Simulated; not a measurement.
**Cu2SnTe3 under changes of volume**

One of the cells (29.418 Å³/atom); the others are scaled copies at fixed shape and fractional positions:

```xyz
6
Lattice="-2.2050 6.5468 3.0568 2.2050 -6.5468 3.0568 2.2050 6.5468 -3.0568" Properties=species:S:1:pos:R:3 pbc="T T T"
Te    0.0000    0.0000    5.8657
Te    0.0000    4.1861    0.1146
Te    0.0000    8.9074    0.1146
Sn    2.2050    0.0000    1.6272
Cu    0.0000    2.2299    4.5208
Cu    2.2050    4.3168    1.4639
```

The cell comes from a database or a generator and needn't be the stable form of this composition.

- Program: an electronic-structure code
- Functional: PBE
- Potentials or basis: built-in PAW
- Cutoff: 420 eV (not typed: the program's choice for these potentials)
- k mesh: 8 × 8 × 8
- Occupations: fermi-dirac, width 0.05 eV
- Spin: no spin polarisation

| volume (Å³/atom) | energy over the lowest point (meV/atom) | pressure (GPa) | largest force (eV/Å) |
| --- | --- | --- | --- |
| 27.653 | 20.59 | 3.7 | 0.112 |
| 28.241 | 9.46 | 2.4 | 0.079 |
| 28.829 | ? | ? | ? |
| 29.418 | 0.00 | 0.3 | 0.025 |
| 30.006 | 0.73 | -0.6 | 0.024 |
| 30.594 | 4.55 | -1.4 | 0.039 |
| 31.183 | 11.14 | -2.1 | 0.059 |

Question: What does the run at 28.829 Å³/atom give?

Answer: Energy over the lowest point 2.76 meV/atom; pressure 1.3 GPa; largest force 0.049 eV/Å.

Worked out: A Birch-Murnaghan fit of order 3 (a polynomial in V^(-2/3)) to the other rows has its minimum at 29.58 Å³/atom with B0 = V·E''(V) = 46 GPa and B' = 5.0 at fixed shape and positions, which overstates the stiffness. It gives 2.77 meV/atom at 28.829 Å³/atom, against the run's 2.76, and -dE/dV = 1.3 GPa, against 1.3.

Energies are extrapolated to zero smearing.

Cost: 7 timed runs behind this (PBE single point; inputs of 6 atoms) took 33 to 51 s of wall time each (median 38 s), on 2 threads of AMD EPYC 7B13 (Zen 3). Launch command: `dft run input.yaml --threads 2 --pin off --max-ram 5120MiB --backend cpu --events-out ev --progress --plain --runs-dir out`. The hosts were shared with other jobs. The program was a development build.
